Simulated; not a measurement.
²³Na NMR of the central transition in NaYF₄

Cell: a computed structure from the Materials Project (it need not be an observed phase).

```xyz
18
Lattice="5.9464 0.0000 0.0000 2.9689 6.2207 0.0000 2.9663 2.2421 5.8104" Properties=species:S:1:pos:R:3 pbc="T T T"
Na    8.8558    7.5990    3.9073
Na    5.9856    3.5230    1.0629
Na    5.9318    6.6650    2.3938
Y     8.9079    6.2134    0.0320
Y     2.9760    4.2162    2.9064
Y     5.9416    4.6469    5.2999
F     4.9810    6.6619    4.7592
F     2.0610    2.5902    1.5885
F     5.2520    4.3497    3.1235
F     2.2846    0.2713    0.0316
F     7.5713    5.6733    4.0644
F     4.6011    1.6226    0.9178
F     7.3604    3.0998    4.2674
F     7.4382    5.1654    1.4357
F     3.7552    2.1977    3.6802
F     3.8822    4.1960    0.7371
F     9.5683    6.3249    2.2287
F     9.5818    4.3756    5.1447
```

Atoms are numbered from 1 in the order listed; like atoms form one site, named after its first atom.

The numbers come from a DFT calculation (r2SCAN, plane waves and PAW, scalar-relativistic, 500 eV cutoff, Γ-centred 4×4×4 k-points, Fermi–Dirac smearing 0.02 eV).

²³Na has I = 3/2 and Q = 104.0 mb (Pyykkö 2018); at 35.2 T its Larmor frequency is ν₀ = 396.7 MHz. Only the quadrupole interaction is simulated: positions count from each site's isotropic chemical shift, and J coupling is left out, as are shift anisotropy and dipolar coupling, which fast spinning averages.

(1) Simulate the second-order pattern (fast magic-angle spinning, Gaussian broadening 0.1 kHz) of site Na2 (6 F at 2.22–2.36 Å).

## Answers

(1) The calculation gives C_Q = 4.05 MHz and η = 0.32, so ν_Q = 2.02 MHz and the centre of gravity lies at -2.69 ppm (-1.07 kHz).

(offset (kHz), height): (-2.731, 0), (-2.614, 5), (-2.497, 8), (-2.380, 9), (-2.262, 9), (-2.145, 9), (-2.028, 10), (-1.911, 21), (-1.793, 40), (-1.676, 49), (-1.559, 72), (-1.442, 93), (-1.325, 71), (-1.207, 64), (-1.090, 63), (-0.973, 64), (-0.856, 69), (-0.738, 85), (-0.621, 100), (-0.504, 75), (-0.387, 62), (-0.269, 53), (-0.152, 19), (-0.035, 0)

Time and hardware: the run behind this (18 atoms in its input) took 84 s (wall time) on one thread of Intel Xeon 6975P-C (Granite Rapids), with a peak memory of 1.3 GiB. The command was `dft run input.yaml --threads 1 --pin off --max-ram 2560MiB --backend cpu --events-out ev --progress --plain --runs-dir out`. The host was shared, so the time is rough. The program was a development build.
